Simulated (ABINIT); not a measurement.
TaRu:

```
CELL_PARAMETERS angstrom
1.65412 -2.34161 0.00000
1.65412 2.34161 0.00000
0.00000 0.00000 4.16242
ATOMIC_POSITIONS crystal
Ta 0.50000 0.50000 0.50000
Ru 0.00000 0.00000 0.00000
```

The cell comes from a database or a generator and needn't be the stable form of this composition.

Base run:

* Program: ABINIT 10.8.3 (patched build)
* Functional: PBEsol
* Potentials or basis: PseudoDojo NC SR PBEsol v0.4.1 standard
* Cutoff: 1143 eV
* k mesh: 16 × 16 × 12
* Occupations: fermi-dirac, width 0.2 eV
* Spin: no spin polarisation

Its results: band gap on the k mesh none (metal or under the smearing width); pressure -7.9 GPa.

Problem. The run is repeated on the same cell with these changes: k mesh from 16 × 16 × 12 to 8 × 8 × 5; occupations from fermi-dirac, width 0.2 eV to fermi-dirac, width 0.05 eV. What comes out?

Solution. Band gap on the k mesh none (metal or under the smearing width); pressure -8.5 GPa.

Time and hardware: of two timed runs behind this (inputs of 2 atoms), the shorter needed 33 s of wall time and the longer 9.1 min, on 4 MPI ranks of Arm Neoverse V1. Among them: PBEsol single point, 33 s. The hosts were shared, so the times are rough.
